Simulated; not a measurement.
Sensitivity of the gradients in YbH₂ to the input

This input was run with an electronic-structure code:

```yaml
crystal:
  lattice:
    - [5.875, 0.0, 0.0]
    - [0.0, 3.565, 0.0]
    - [0.0, 0.0, 6.781]
  atoms:
    - { symbol: Yb, position: [0.243, 0.25, 0.111] }
    - { symbol: Yb, position: [0.257, 0.75, 0.611] }
    - { symbol: Yb, position: [0.743, 0.25, 0.389] }
    - { symbol: Yb, position: [0.757, 0.75, 0.889] }
    - { symbol: H, position: [0.979, 0.25, 0.675] }
    - { symbol: H, position: [0.521, 0.75, 0.175] }
    - { symbol: H, position: [0.479, 0.25, 0.825] }
    - { symbol: H, position: [0.021, 0.75, 0.325] }
    - { symbol: H, position: [0.358, 0.25, 0.433] }
    - { symbol: H, position: [0.142, 0.75, 0.933] }
    - { symbol: H, position: [0.858, 0.25, 0.067] }
    - { symbol: H, position: [0.642, 0.75, 0.567] }
kpoints:
  mp_grid: { grid: [5, 8, 4] }
scf:
  occupations: { method: fermi_dirac, width: 0.02 }
hamiltonian:
  xc: pbe
  pseudopotentials: { kind: paw }
  dispersion: d3bj
output:
  forces: true
  stress: true
  populations: true
  efg:
    quadrupole_moments_barn: { Yb: 2.8, H: 0.00285783 }
    contact_densities: true
basis:
  ecutwfc: "14.7 Ry"
```

It converged. Of its output the block on the nuclei alone is shown, without the SCF iterations, energies, forces and stress (one atom of each set):

```
--- PAW observables at the nuclei: V_zz in 10²¹ V/m², potentials from the cell's mean, atoms counted from 1 ---
  atom   1  Yb V_zz =    +6.818164   η = 0.4906   by run symmetry: allowed   C_q = +461.6149 MHz
            electrostatic potential = -13547.438167 V   contact ρ = 6429056.271529 e/Å³
  atom   5  H  V_zz =    -0.067015   η = 0.1815   by run symmetry: allowed   C_q = -0.0046 MHz
            electrostatic potential = -45.788207 V   contact ρ = 2.757991 e/Å³
  atom   9  H  V_zz =    -0.095663   η = 0.7583   by run symmetry: allowed   C_q = -0.0066 MHz
            electrostatic potential = -46.319046 V   contact ρ = 2.963413 e/Å³
```

(1) Can these gradients be trusted, and how do they compare with a run on standard settings?

Results:

(1) Not as converged values. Against the standard input the change is `basis.ecutwfc`: not typed → 14.7 Ry; `hamiltonian.dispersion`: not typed → d3bj. A site carries the number of its first atom; V_zz in 10²¹ V/m².

```tsv
site	V_zz standard	η standard	V_zz here	η here
Yb	5.92	0.80	6.82	0.49
H5	-0.066	0.39	-0.067	0.18
H9	-0.11	0.63	-0.096	0.76
```

The largest change of V_zz is on Yb, from 5.92 to 6.82. In per cent, |V_zz| changes by +15 on Yb (all sites that start above 0.5). Where |V_zz| stays above 0.1, η moves most on Yb, from 0.80 to 0.49. The dispersion term itself leaves the density as it is. SCF iterations: 9 and 9. New warnings: cutoff below recommended. In the changed run the cutoff of 200 eV lies below the one recommended for these PAW files, so its values aren't converged ones.

On the reference run: Without spin–orbit coupling the gradients at and beside Yb can be off by some per cent, at some sites by more. With a gap of 0.3 eV on this mesh, small gradients can still move by 0.1 × 10²¹ V/m² or more as the k-mesh gets denser.

Of two timed runs behind this (inputs of 12 atoms), the shorter took 14 s of wall time and the longer 41 s, on one thread of Arm Neoverse V1. Launch command: `dft run input.yaml --threads 1 --pin off --max-ram 2560MiB --backend cpu --events-out ev --progress --plain --runs-dir out`. The hosts were shared, so the times are rough. The program was a development build.
